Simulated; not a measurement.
# Sn2Ir: a stretch of c alone

An exercise on one series of results from a longer session: the logs are not shown, and one member is left open.

Method: DFT r2SCAN, scalar-relativistic, plane waves, PAW.

**The system as given**

The structure is cubic, space group Fm-3m (No. 225). The conventional cell has a = 6.338 Å, b = 6.338 Å, c = 6.338 Å, α = 90.00°, β = 90.00°, γ = 90.00°. Sn (site symmetry -43m) is surrounded by 4 Ir at 2.74 Å. Ir (site symmetry m-3m) is surrounded by 8 Sn at 2.74 Å.

Structure file:

```
Sn Ir
1.0
     0.00000    3.16900    3.16900
     3.16900    0.00000    3.16900
     3.16900    3.16900    0.00000
Sn Ir
2 1
Direct
  0.25000 0.25000 0.25000
  0.75000 0.75000 0.75000
  0.00000 0.00000 0.00000
```

Source of the structure: the Crystallography Open Database.

The first run:

(A quick probe on a coarse mesh, which set the mesh and smearing, is not shown.)

Input file input.yaml:

```yaml
crystal:
  lattice:
    - [0.0, 3.169, 3.169]
    - [3.169, 0.0, 3.169]
    - [3.169, 3.169, 0.0]
  atoms:
    - { symbol: Sn, position: [0.25, 0.25, 0.25] }
    - { symbol: Sn, position: [0.75, 0.75, 0.75] }
    - { symbol: Ir, position: [0.0, 0.0, 0.0] }
basis:
  ecutwfc: 500
kpoints:
  mp_grid: { grid: [12, 12, 12] }
hamiltonian:
  xc: r2scan
scf:
  occupations: { method: gaussian, width: 0.1 }
output:
  forces: true
  stress: true
  eigenvalues: true
  write_density: true
  write_potential: true
  elf: true
  volumetric_format: npy
relax:
  adjacent_minimum: "off"
  f_tol: 0.005
  max_steps: 80
  cell: { stress_tol: 0.05 }
```

Launch:

```console
> dft run input.yaml --threads 1 --pin off --max-ram 2560MiB --backend cpu --events-out ev --progress --plain --runs-dir out
```

Steps of the session up to this table: Full relaxation; Zero strain; Strain -1.5 %; Strain +1.5 %; At -3.0 %; The cell strained by +3.0 %; At -4.5 %; The cell strained by +4.5 %.

One table of the session follows, with a row left open; its other results are not shown here.

Lengths are those of the vectors of the cell that was run; stresses in GPa:

| strain (%) | ΔE (meV/atom) | c (Å) |
| --- | --- | --- |
| -4.5 | 26.8 | 6.078 |
| -3.0 | ? | ? |
| -1.5 | 2.8 | 6.269 |
| +0.0 | 0.0 | 6.365 |
| +1.5 | 2.7 | 6.460 |
| +3.0 | 10.2 | 6.556 |
| +4.5 | 21.8 | 6.651 |

Q: Estimate the row for strain (%) = -3.0 from the others.

Worked estimate for «ΔE (meV/atom)». A straight line through the neighbours (-4.5, 26.8) and (-1.5, 2.8) gives 26.8 + (2.8 − 26.8) × (-3.0 + 4.5) / (-1.5 + 4.5) = 14.8; a parabola fitted to 3 rows on both sides gives 11.7.

As computed: ΔE (meV/atom): 11.6; c (Å): 6.174. In «ΔE (meV/atom)» the line misses by +3.2 and the parabola by +0.1.

ΔE is over the unstrained cell. Stress in GPa, positive in compression, on the Cartesian axes of the input. 

Wall times: r2SCAN single point (8 runs, 3 to 6 atoms), 7.3 to 55 s each; r2SCAN cell relaxation (3 atoms), 1.7 min. They ran on one thread of Arm Neoverse V1. The times give a sense of scale, and aren't a controlled comparison. The hosts were shared with other jobs. The program was a development build.
